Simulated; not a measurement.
Input and command of a calculation (plane waves; scalar-relativistic PAW potentials unless the input names others):

```yaml
crystal:
  lattice:
    - [-2.1259845279, -3.6823132184, 0.0]
    - [2.1259845279, -3.6823132184, 0.0]
    - [0.0, -2.4546299913, 22.5872633433]
  atoms:
    - { symbol: Cs, position: [0.9668145011, 0.9668145011, 0.0995664532] }
    - { symbol: Cs, position: [0.1890478345, 0.1890478345, 0.4328997865] }
    - { symbol: Cs, position: [0.4112811678, 0.4112811678, 0.7662331199] }
    - { symbol: Cs, position: [0.8110077189, 0.8110077189, 0.5670335468] }
    - { symbol: Cs, position: [0.0332410522, 0.0332410522, 0.9003668801] }
    - { symbol: Cs, position: [0.5887743855, 0.5887743855, 0.2337002135] }
    - { symbol: O, position: [-0.27773889, -0.27773889, 0.8333] }
    - { symbol: O, position: [0.2777944433, 0.2777944433, 0.1666333333] }
    - { symbol: O, position: [0.5000277767, 0.5000277767, 0.4999666667] }
basis:
  ecutwfc: 420
kpoints:
  mp_grid: { grid: [9, 9, 2] }
hamiltonian:
  xc: pbe
  hubbard: { sites: [{ species: Cs, l: p, u_eff: 40.0 }] }
scf:
  occupations: { method: gaussian, width: 0.05 }
  max_iter: 75
output:
  forces: true
  eigenvalues: true
  stress: true
```

```bash
dft run input.yaml --threads 2 --pin off --max-ram 5120MiB --backend cpu --events-out ev --progress --plain --runs-dir out
```

Abridged log:
```
Cs: projections on atomic orbitals take those of the free atom [Kr 4d10] 5s2 5p6 6s1, of charge +0.00 (hamiltonian.pseudopotentials.projection_atoms); the dataset's partial waves leave at most 8.5e-6 of an orbital's norm unspanned inside its sphere
Cs: the file doesn't list 6p, so it is added from the neutral free atom; the dataset's partial waves leave at most 1.9e-4 of an orbital's norm unspanned inside its sphere
O: projections on atomic orbitals take those of the free atom [He] 2s2 2p4, of charge +0.00 (hamiltonian.pseudopotentials.projection_atoms); the dataset's partial waves leave at most 1.9e-8 of an orbital's norm unspanned inside its sphere
Pseudopotentials: kind: paw
Pseudopotential: Cs, paw, valence charge 9, recommended cutoff 420 eV (normal)
Pseudopotential: O, paw, valence charge 6, recommended cutoff 420 eV (normal)
Functional definition: PBE
Crystal: 9 atoms, lattice volume = 353.651 Å³
Basis set: ecut = 420 eV, 6897 PW (Γ), exchange–correlation on 60×60×320 points (8 copies of the dense FFT grid, shifted against one another)
Bands: 45, of which v1, the nominal top of the filled ones, is band 36 counted from 1 (35 counted from 0)
Symmetry: 4 space group operations
Space group: C2/m (ITA 12), of the structure as read, at distance tolerance 7.1e-5 Å
k-points: 50 of 162
Initial density: superposition of atomic densities (chi_scale 0.1, normalization cell, long waves of neutral atoms under a Hubbard term (reshape's long-wave potential 0.25 eV rms, cloud 3.10 Å wide))
Initial wavefunctions: pseudopotential atomic-orbital guess
Functional: x = pbe(κ = 0.804, μ = 0.21951497), c = pbe(β = 0.06672455)
SCF iter   1: F=—  HF=-35701.710059 eV  |F-HF|=—  |Δ(HF+E_count)|=         —  Δρ=4.97e-2  dr2=7.22e0  ethr=3.10e-3  ⟨swp⟩=21.5  Hψ=21705  notcnv=0  defer=9
SCF iter   2: F=—  HF=-35701.646130 eV  |F-HF|=—  |Δ(HF+E_count)|=   6.39e-2  Δρ=2.91e-2  dr2=4.60e0  ethr=3.10e-3  ⟨swp⟩=4.7  Hψ=6387  notcnv=0  defer=111
SCF iter   3: F=—  HF=-35700.882029 eV  |F-HF|=—  |Δ(HF+E_count)|=   7.64e-1  Δρ=9.04e-3  dr2=5.21e-1  ethr=3.10e-3  ⟨swp⟩=3.5  Hψ=4643  notcnv=0  defer=111
SCF iter   4: F=—  HF=-35701.022332 eV  |F-HF|=—  |Δ(HF+E_count)|=   1.40e-1  Δρ=4.08e-3  dr2=1.03e-1  ethr=7.23e-4  ⟨swp⟩=5.2  Hψ=6796  notcnv=0  defer=109
SCF iter   5: F=—  HF=-35701.018490 eV  |F-HF|=—  |Δ(HF+E_count)|=   3.84e-3  Δρ=1.19e-3  dr2=7.04e-3  ethr=1.44e-4  ⟨swp⟩=2.9  Hψ=3307  notcnv=0  defer=109
SCF iter   6: F=—  HF=-35701.029406 eV  |F-HF|=—  |Δ(HF+E_count)|=   1.09e-2  Δρ=2.56e-3  dr2=2.64e-2  ethr=9.78e-6  ⟨swp⟩=3.6  Hψ=5560  notcnv=0  defer=109
SCF iter   7: F=—  HF=-35701.025947 eV  |F-HF|=—  |Δ(HF+E_count)|=   3.46e-3  Δρ=2.58e-4  dr2=4.30e-4  ethr=9.78e-6  ⟨swp⟩=3.2  Hψ=4700  notcnv=0  defer=106
SCF iter   8: F=—  HF=-35701.026058 eV  |F-HF|=—  |Δ(HF+E_count)|=   1.11e-4  Δρ=5.41e-5  dr2=1.32e-5  ethr=5.97e-7  ⟨swp⟩=3.4  Hψ=5102  notcnv=0  defer=106
SCF iter   9: F=—  HF=-35701.025790 eV  |F-HF|=—  |Δ(HF+E_count)|=   2.68e-4  Δρ=2.28e-5  dr2=2.30e-6  ethr=1.84e-8  ⟨swp⟩=3.5  Hψ=5350  notcnv=0  defer=106
SCF iter  10: F=-35701.025792 eV  HF=-35701.025791 eV  |F-HF|=5.69e-8  |Δ(HF+E_count)|=   1.38e-6  Δρ=3.52e-6  dr2=6.28e-8  ethr=1.39e-10  ⟨swp⟩=20.1  Hψ=19269  notcnv=0
SCF 1 converged in 10 iterations: F = -35701.025792 eV  dr2 = 6.28e-8
SCF converged after 10 iterations
Free energy (F): -35701.025792 eV
Harris-Foulkes:  -35701.025791 eV  (|F-HF|=5.69e-8)
Internal energy: -35701.025792 eV  (E = F + TS)
E sigma→0 (E₀):  -35701.025792 eV
Fermi energy:    6.160180 eV
--- Forces (eV/Å), atoms counted from 1 ---
  atom   1  Cs     0.00000000     0.00026204     0.81975934
  atom   2  Cs     0.00000000    -0.00021582     1.05399099
  atom   3  Cs     0.00000000    -0.00020592     1.00041845
  atom   4  Cs     0.00000000     0.00021582    -1.05399099
  atom   5  Cs     0.00000000    -0.00026204    -0.81975934
  atom   6  Cs     0.00000000     0.00020592    -1.00041845
  atom   7  O      0.00000000     0.00004525     0.06338389
  atom   8  O      0.00000000    -0.00004525    -0.06338389
  atom   9  O      0.00000000     0.00000000     0.00000000
--- Stress (GPa, compression-positive) ---
        1.033208       0.000000       0.000000
        0.000000       1.036963      -0.001643
        0.000000      -0.001643       1.836211
  P = ⅓ Tr σ = 1.3021 GPa (13.021 kbar)
Occupation matrices written to <dir>
```

Question: What should be changed?

Answer: The fault is an enormous or negative U (hamiltonian.hubbard: not typed → {"sites": [{"species": "Cs", "l": "p", "u_eff": 40.0}]}, the first being the value of the sound run). Setting it back cures it. The run converged all the same, with an energy at zero smearing 3.0 eV/atom above the reference's (the Hamiltonian itself differs), pressure 1.30 GPa, largest force 1.054 eV/Å, gap on the mesh 0.64 eV, so convergence alone doesn't show that an input is right. A reference run from the same start on usual settings converged with pressure 0.01 GPa, largest force 0.021 eV/Å, gap on the mesh 0.57 eV.

It took 36 s on 2 threads of Intel(R) Xeon(R) CPU @ 2.60GHz (Ice Lake), on a shared host, peak memory 1.5 GiB.